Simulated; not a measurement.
Computed with DFT PBE, scalar-relativistic, plane waves, PAW. Settings: cutoff 420 eV, Γ-centred meshes spaced at most about 0.3 Å⁻¹, and about 0.25 Å⁻¹ or finer for metals (2π included), Gaussian smearing. No spin polarisation in the final relaxations.

Energies over the elements count from the elements' standard structures at the same level, with no fitted energy shifts.

A relaxed structure of AlPt has 14.85 Å³/atom, −1.03 eV/atom against the elements, no gap on its mesh:

```cif
data_structure
_symmetry_space_group_name_H-M 'P2_13'
_symmetry_Int_Tables_number 198
_cell_length_a 4.9161
_cell_length_b 4.9161
_cell_length_c 4.9161
_cell_angle_alpha 90.000
_cell_angle_beta 90.000
_cell_angle_gamma 90.000
_cell_volume 118.81
loop_
_atom_site_label
_atom_site_type_symbol
_atom_site_symmetry_multiplicity
_atom_site_Wyckoff_symbol
_atom_site_fract_x
_atom_site_fract_y
_atom_site_fract_z
_atom_site_occupancy
Al1 Al 4 a 0.84408 0.84408 0.84408 1
Pt1 Pt 4 a 0.15485 0.15485 0.15485 1
```

Question: Predict cell, energy and gap of AlPd with the same space group and Wyckoff sites.

Answer: AlPd has a = 4.905 Å: 14.75 Å³/atom, −0.90 eV/atom against the elements, no gap on its mesh. The volume per atom changes by -0.7 % and the formation energy by +0.13 eV/atom (from unrounded values). Covalent radii: Pt 1.36 Å, Pd 1.39 Å; electronegativities 2.28 and 2.20. Al has 7 Pd at 2.58–2.67 Å and 6 Al at 3.03 Å; Pd has 7 Al at 2.58–2.67 Å and 6 Pd at 3.02 Å.

Space group P2_13 (No. 198). a = 4.905 Å, b = 4.905 Å, c = 4.905 Å, α = 90.00°, β = 90.00°, γ = 90.00°
| atom | site | symmetry | x | y | z |
| --- | --- | --- | --- | --- | --- |
| Al | 4a | .3. | 0.8444 | 0.8444 | 0.8444 |
| Pd | 4a | .3. | 0.1477 | 0.1477 | 0.1477 |

The two cells were relaxed from separate starts that ended on the same group and sites; both derive from database cells. Spin–orbit coupling, which can matter for Pt, is left out.

Of two of the runs behind this (PBE cell relaxation; inputs of 8 atoms), the shorter took 50 s of wall time and the longer 70 s, on one thread of Intel Xeon 6975P-C (Granite Rapids) or Intel Xeon Platinum 8375C (Ice Lake). Launch command: `dft run input.yaml --threads 1 --pin off --max-ram 2560MiB --backend cpu --events-out ev --progress --plain --runs-dir out`. The hosts were shared, so the times are rough. The program was a development build.
